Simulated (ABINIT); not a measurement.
Runs of ABINIT 10.8.3 (patched build) on SbAs. The structure is trigonal, space group R3m (No. 160). The conventional cell has a = 4.065 Å, b = 4.065 Å, c = 11.150 Å, α = 90.00°, β = 90.00°, γ = 120.00°. Sb (site symmetry 3m) has 3 As at 2.73 Å as nearest neighbours. As (site symmetry 3m) is surrounded by 3 Sb at 2.73 Å. The cell is a database's computed one.

```tsv
task	level	potentials or basis	cell	k mesh	cutoff (eV)	stop of the response cycle (tolvrs)	acoustic sum rule (asr)	cell freedom (optcell)	optimiser (ionmov)	cutoff smearing ecutsm (Ha)	gap on the mesh (eV)	pressure (GPa)	relaxed volume (Å³/atom)	largest force (eV/Å)
phonons	PBEsol	PseudoDojo NC SR PBEsol v0.4.1 standard	as given	6 × 6 × 6	1034	1e-10	2	-	-	-	none	-2.7	-	0.07
relaxation of cell and atoms	PBEsol	PseudoDojo NC SR PBEsol v0.4.1 standard	relaxed	6 × 6 × 6	1143	-	-	2	2	0.5	none	0.0	25.19	-
optical spectrum	LDA	PseudoDojo NC SR LDA v0.4.1 standard	as given	8 × 8 × 8	1088	-	-	-	-	-	none	-3.2	-	0.01
single point	PBEsol	PseudoDojo NC SR PBEsol v0.4 stringent	as given	6 × 6 × 6	1306	-	-	-	-	-	none	-2.7	-	0.05
phonons at a zone-boundary q	LDA	PseudoDojo NC SR LDA v0.4.1 standard	as given	6 × 6 × 6	1088	1e-08	-	-	-	-	none	-3.3	-	(b)
relaxation of cell and atoms	LDA	PseudoDojo NC SR LDA v0.4.1 standard	relaxed	6 × 6 × 6	1143	-	-	2	2	0.5	none	0.0	(a)	-
```

Alike in all rows: no spin polarisation; smearing fermi-dirac 0.05 eV.

Question: Fill in the values left out.

Answer: (a) 24.65; (b) 0.04.

Caveats: the mesh is coarse for a metal's response (some runs); the intraband (Drude) term is left out (some runs); spectra need much finer meshes, so this one isn't converged (some runs).

A k mesh can miss the band edges, and the runs leave out spin-orbit coupling on As, Sb.

A gap of «none» marks a metal or a gap under the smearing width.

Not every run made on this cell is shown here.

Timing: 6 timed runs behind this took 59 s to 12 min of wall time each (median 9.6 min), on 1 to 4 threads or MPI ranks of various AMD EPYC, Arm Neoverse and Intel Xeon processors. For example: PBEsol single point (2 atoms), 59 s on 4 MPI ranks; PBEsol phonon run, 2.8 min on 4 MPI ranks; PBEsol cell relaxation (2 atoms), 7.8 min on 4 MPI ranks; LDA cell relaxation (2 atoms), 11 min on 4 MPI ranks. Launch command of the longest: `mpirun --bind-to none -np 4 abinit run.abi > log 2>&1`. The times give a sense of scale, and aren't a controlled comparison. The hosts were shared with other jobs, which can slow a run.
